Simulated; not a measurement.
LaNi (Cmcm); total moment held at 2.8 μB.

```yaml
crystal:
  lattice:
    - [1.90498, -5.45214, 0.00000]
    - [1.90498, 5.45214, 0.00000]
    - [0.00000, 0.00000, 4.36346]
  atoms:
    - { symbol: La, position: [0.86654, 0.13346, 0.75000] }
    - { symbol: La, position: [0.13346, 0.86654, 0.25000] }
    - { symbol: Ni, position: [0.57280, 0.42720, 0.75000] }
    - { symbol: Ni, position: [0.42720, 0.57280, 0.25000] }
```

The source of the geometry is a structure from the Materials Project; atoms and cell stay fixed.

Settings: PBE, 7×7×6 k mesh, Fermi–Dirac smearing of 0.08 eV. PAW means the program on its default frozen-core files. Site moments are integrated in spheres about the atoms. Start moments (μB): Ni3 1.4, Ni4 1.4.

The self-consistent cycle went as follows.

| iteration | Harris–Foulkes energy less the last (meV) | density residual (eV) | M (μB) | ∫|m| (μB) |
| --- | --- | --- | --- | --- |
| 1 | -898.330 | 2.5e+01 | 2.8000 | 2.8049 |
| 2 | -1907.307 | 2.5e+01 | 2.8000 | 2.8000 |
| 3 | 201.120 | 4.3e+00 | 2.8000 | 2.8000 |
| 4 | 291.482 | 8.3e-02 | 2.8000 | 2.8000 |
| 5 | -336.548 | 6.3e+00 | 2.8000 | 2.8000 |
| 6 | -302.594 | 6.5e+00 | 2.8000 | 2.8000 |
| 7 | 34.046 | 1.5e-01 | 2.8000 | 2.8000 |
| 8 | -2.034 | 4.9e-02 | 2.8000 | 2.8000 |
| 9 | -1.498 | 2.2e-02 | 2.8000 | 2.8000 |
| 10 | -0.044 | 5.2e-04 | 2.8000 | 2.8000 |
| 11 | 0.000 | 2.8e-05 | 2.8000 | 2.8000 |
| 12 | 0.000 | 8.5e-06 | 2.8000 | 2.8000 |
| 13 | 0.000 | 3.5e-07 | 2.8000 | 2.8000 |
| 14 | 0.000 | 8.8e-08 | 2.8000 | 2.8000 |
| 15 | 0.000 | 2.0e-09 | 2.8000 | 2.8000 |

Site moments (μB): La1 0.31, La2 0.31, Ni3 0.41, Ni4 0.41. Cell moment 2.80 μB.

The runs typed with the search for lower states off end where their start leads. Spin–orbit coupling is left out although heavy atoms are present. None of this fixes the real material's magnetic order: only patterns that fit the cell were computed, without spin fluctuations and on one mesh and smearing, with a functional that can overstate moments.

The run behind this (4 atoms in its input) needed 32 s of wall time on 2 threads of Arm Neoverse V2, with a peak memory of 0.6 GiB. The command was `dft run input.yaml --threads 2 --pin off --max-ram 6144MiB --backend cpu --events-out ev --progress --plain --runs-dir out`. The host was shared with other jobs. The program was a development build.
